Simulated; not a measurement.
Input and command of a calculation (plane waves; scalar-relativistic PAW potentials unless the input names others):

```yaml
crystal:
  lattice:
    - [-3.551772689, 3.2643828372, 3.1980179616]
    - [3.551772689, -3.2643828372, 3.1980179616]
    - [3.551772689, 3.2643828372, -3.1980179616]
  atoms:
    - { symbol: Tl, position: [0.2454360202, 0.2454360202, 0.0] }
    - { symbol: Tl, position: [0.2454360202, 0.7454360202, 0.5] }
    - { symbol: C, position: [0.7411099271, 0.0002380249, 0.2408719022] }
    - { symbol: C, position: [0.7593661227, 0.5002380249, 0.7591280978] }
    - { symbol: "N", position: [0.7354598981, 0.1264042944, 0.1090556037] }
    - { symbol: "N", position: [0.0173486907, 0.6264042944, 0.8909443963] }
    - { symbol: O, position: [0.7610828916, 0.8779216605, 0.3831612311] }
    - { symbol: O, position: [0.4947604294, 0.3779216605, 0.6168387689] }
basis:
  ecutwfc: 420
kpoints:
  mp_grid: { grid: [6, 6, 6] }
hamiltonian:
  xc: pbe
  dispersion: d3bj
scf:
  occupations: { method: fermi_dirac, width: 0.3 }
  n_extra_bands: 0
  max_iter: 100
output:
  forces: true
  eigenvalues: true
  stress: true
```

```bash
dft run input.yaml --threads 1 --pin off --max-ram 2560MiB --backend cpu --events-out ev --progress --plain --runs-dir out
```

Problem. What will the program do with this input?

Solution. The program refuses it, because of too few bands (scf.n_extra_bands: not typed → 0). Also changed, but not at fault: scf.occupations: {"method": "gaussian", "width": 0.02} → {"method": "fermi_dirac", "width": 0.3}. With the sound run's settings it is accepted.

Abridged log:
```
Error: inconsistent input (scf.n_extra_bands, scf.occupations.method): n_bands = 28 leaves no empty band above the 28 bands per channel that the deck's 56 electrons occupy, and the occupations search for the Fermi level (a smearing at a finite width, or tetrahedra): a level found among occupied bands alone can fill a metal as an insulator; raise scf.n_extra_bands until at least 29 bands are solved (omitted, it auto-derives to 39) (see scf.n_extra_bands in the input reference)
```